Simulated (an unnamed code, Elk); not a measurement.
NaI: strain and displacement

```yaml
crystal:
  lattice:
    - [0.00000, 3.23640, 3.23640]
    - [3.23640, 0.00000, 3.23640]
    - [3.23640, 3.23640, 0.00000]
  atoms:
    - { symbol: Na, position: [0.00000, 0.00000, 0.00000] }
    - { symbol: I, position: [0.50000, 0.50000, 0.50000] }
```

Atom numbers follow the list: Na1, I2.

The cell is COD entry 9008681, as deposited and not checked against the literature; nothing was relaxed.

Spin–orbit coupling is left out, though it moves levels of the heavy atoms by tenths of an eV or more.

All numbers below come from DFT, PBE, all-electron APW+lo, Dirac cores, scalar-relativistic bands (Elk 11.2.3 with local patches).

Settings: a Γ-centred 7×7×7 k mesh, Fermi–Dirac smearing of 0.0272 eV, R·Kmax = 8 on the mean sphere radius, lmax = 10, no spin polarisation; Elk's stock basis has no local orbital for empty d or f shells, so empty levels can lie too high; the unnamed code's LAPW agrees with Elk's plain run of this crystal within 0.15 eV in the gap (where the two part, Elk's levels and gaps are left out).

x, y and z are the Cartesian axes of the cell as listed; fractional coordinates follow a strain, and an engineering shear is twice the off-diagonal strain component.

Vzz stands for the principal value of largest size of the field-gradient tensor, whatever its axis.

No spin–orbit coupling: at heavy atoms the gradients can be off by tens of per cent for that reason.

(1) With this change (x and y strained by +1 %, z held), what becomes of the field gradients and gap?

(2) With this change (z strained by -3 % at fixed volume), what becomes of the field gradients and gap?

(3) With this change (atom 2 (I) moved by (0.0400, 0.0000, 0.0000) Å), what becomes of the field gradients and gap?

Answers

(1) Vzz in 10²¹ V/m²: Na1 0 → -0.06 (η = 0.00), I2 0 → 0.12 (η = 0.00); gap on the k mesh 3.65 → 3.59 eV.

(2) Vzz in 10²¹ V/m²: Na1 0 → -0.32 (η = 0.00), I2 0 → 0.30 (η = 0.00); gap on the k mesh 3.65 → 3.63 eV.

(3) Vzz in 10²¹ V/m²: Na1 0 → -0.01 (η = 0.00), I2 0 → -0.03 (η = 0.00); gap on the k mesh 3.65 → 3.65 eV.

Wall time with 2 atoms in the input: unnamed code, 5.8 s, on one thread (processor not recorded). Time covers all that its run computed. The unnamed code was a development build.
